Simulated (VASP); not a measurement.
CdH2O2, 5 atoms in the cell. It takes space group P3m1 (No. 156, trigonal). Conventional cell: a = 3.840 Å, b = 3.840 Å, c = 4.441 Å, α = 90.00°, β = 90.00°, γ = 120.00°. Cd (site symmetry 3m) has 3 H at 2.22 Å and 6 O at 2.39 to 2.43 Å as nearest neighbours. H (site symmetry 3m) is surrounded by 1 O at 0.99 Å. H (site symmetry 3m) has 1 O at 0.98 Å as nearest neighbours. O (site symmetry 3m) has 1 H at 0.99 Å as nearest neighbours. O (site symmetry 3m) is surrounded by 1 H at 0.98 Å. The cell comes from a database or a generator and needn't be the stable form of this composition.

| Property | Result |
| --- | --- |
| Program | VASP 6.6.1 |
| Task | single point |
| Functional | PBE |
| Potentials or basis | VASP PAW PBE potentials, release 64 (Cd, H, O) |
| Cutoff | 520 eV |
| k mesh | 9 × 9 × 8 |
| Occupations | gaussian, width 0.05 eV |
| Spin | no spin polarisation |
| Dipole correction | no |
| Further INCAR settings | ALGO = Normal; EDIFF = 1e-07; NBANDS = 21 |

Potentials or basis: VASP PAW PBE potentials, release 64 (Cd, H, O).

Launch:

```console
$ cat potpaw_PBE.64/Cd/POTCAR potpaw_PBE.64/H/POTCAR potpaw_PBE.64/O/POTCAR > POTCAR
$ mpirun -np 1 vasp_std > vasp.out
```

Hardware: 1 thread of Intel(R) Xeon(R) Platinum 8488C (Sapphire Rapids), on a shared host.

How long does it take, and how much memory?

Run time: 77 s on 1 thread of Intel(R) Xeon(R) Platinum 8488C (Sapphire Rapids), with other jobs on the host, peak memory 0.24 GiB. Counts: scf iterations 16, k points 81.
